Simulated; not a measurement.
**VIr: one input, then a changed one**

Structure from Materials Project entry mp-1281 (possibly hypothetical), not relaxed further.

First run: DFT, r2SCAN, PAW with the program's default frozen-core files, scalar-relativistic.

Command: `dft run input.yaml --threads 1 --pin off --max-ram 2048MiB --backend cpu --events-out ev --progress --plain --runs-dir out` The run took 5.1 s on 1 thread of Intel(R) Xeon(R) Platinum 8488C (Sapphire Rapids) (shared host).

```yaml
crystal:
  lattice:
    - [2.7470026334, 0.0, 0.0]
    - [0.0, 2.7470026334, 0.0]
    - [0.0, 0.0, 3.63272957]
  atoms:
    - { symbol: V, position: [0.5, 0.5, 0.5] }
    - { symbol: Ir, position: [0.0, 0.0, 0.0] }
kpoints:
  mp_grid: { grid: [13, 13, 10] }
scf:
  occupations: { method: fermi_dirac, width: 0.05 }
hamiltonian:
  xc: r2scan
  pseudopotentials: { kind: paw }
output:
  forces: true
  stress: true
  eigenvalues: true
  efg: { contact_densities: true }
basis:
  ecutwfc: 150
```

Result: converged; pressure -125.6 GPa; no gap on the k mesh; 10 SCF iterations.

Spin–orbit coupling is left out, though it moves levels of the heavy atoms by tenths of an eV or more.

The input is then changed:

```diff
@@ -11,7 +11,9 @@
 scf:
   occupations: { method: fermi_dirac, width: 0.05 }
+  n_extra_bands: 16
 hamiltonian:
   xc: r2scan
   pseudopotentials: { kind: paw }
+  hubbard: { sites: [{ species: V, l: d, u_eff: 6.0 }], double_counting: amf }
 output:
   forces: true
@@ -21,3 +23,4 @@
 basis:
   ecutwfc: 150
+accuracy: high
```

**Question.** Predict the outcome of the changed run.

**Answer.** It converged; pressure -104.7 GPa; no gap on the k mesh; 17 SCF iterations.
